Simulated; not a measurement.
## TiS2: strain and displacement

```yaml
crystal:
  lattice:
    - [3.41200, 0.00000, 0.00000]
    - [-1.70600, 2.95488, 0.00000]
    - [0.00000, 0.00000, 5.69500]
  atoms:
    - { symbol: Ti, position: [0.00000, 0.00000, 0.00000] }
    - { symbol: S, position: [0.33333, 0.66667, 0.25000] }
    - { symbol: S, position: [0.66667, 0.33333, 0.75000] }
```

Atoms are numbered in the order listed.

The cell is COD entry 1537865, as deposited and not checked against the literature; nothing was relaxed. It is an old determination, and later ones may differ.

The calculation used DFT, PBE, all-electron LAPW, scalar-relativistic.

Settings: a Γ-centred 14×14×7 k mesh, Fermi–Dirac smearing of 0.05 eV, basis error target 1 meV/atom, no spin polarisation.

The unchanged cell is at 0.41 GPa.

In a metal, stresses and small energies carry noise from the k mesh.

x, y and z are the Cartesian axes of the cell as listed; fractional coordinates follow a strain, and an engineering shear is twice the off-diagonal strain component.

**Question.** With this change (equal xy, yz and zx engineering shear strains of -3 %), what becomes of the energy and stress and forces?

**Answer.** Energy change +9 meV/atom; stress change (xx, yy, zz, yz, xz, xy) -0.52, 0.80, 0.18, 2.38, 1.67, 1.14 GPa, compression positive; change of the force on S2 (0.185, 0.267, 0.024) eV/Å.

With equal xy, yz and zx engineering shear strains of -1 %: energy change +1 meV/atom; stress change (xx, yy, zz, yz, xz, xy) -0.19, 0.22, 0.02, 0.78, 0.57, 0.38 GPa, compression positive; change of the force on S2 (0.063, 0.087, 0.003) eV/Å.

With equal xy, yz and zx engineering shear strains of +2 %: energy change +4 meV/atom; stress change (xx, yy, zz, yz, xz, xy) 0.42, -0.30, 0.08, -1.54, -1.20, -0.77 GPa, compression positive; change of the force on S2 (-0.131, -0.169, 0.010) eV/Å.

**Question.** With this change (equal xy, yz and zx engineering shear strains of -2 %), what becomes of the energy and stress and forces?

**Answer.** Energy change +4 meV/atom; stress change (xx, yy, zz, yz, xz, xy) -0.36, 0.48, 0.08, 1.58, 1.13, 0.76 GPa, compression positive; change of the force on S2 (0.125, 0.176, 0.010) eV/Å.

**Question.** With this change (equal xy, yz and zx engineering shear strains of +1 %), what becomes of the energy and stress and forces?

**Answer.** Energy change +1 meV/atom; stress change (xx, yy, zz, yz, xz, xy) 0.20, -0.17, 0.02, -0.77, -0.59, -0.38 GPa, compression positive; change of the force on S2 (-0.065, -0.085, 0.003) eV/Å.

**Question.** With this change (equal xy, yz and zx engineering shear strains of +3 %), what becomes of the energy and stress and forces?

**Answer.** Energy change +9 meV/atom; stress change (xx, yy, zz, yz, xz, xy) 0.64, -0.37, 0.18, -2.29, -1.83, -1.15 GPa, compression positive; change of the force on S3 (0.199, 0.251, -0.023) eV/Å.

Time and hardware: 7 timed runs behind this (inputs of 3 atoms) needed 48 s to 4.1 min of wall time each (median 2.4 min), on one thread of Arm Neoverse V1 or Intel Xeon Platinum 8488C (Sapphire Rapids), where recorded. Launch command of the longest: `dft run input.yaml --threads 1 --pin off --max-ram 6144MiB --backend cpu --events-out ev --progress --plain --runs-dir out`. Some hosts were shared with other jobs. The program was a development build.
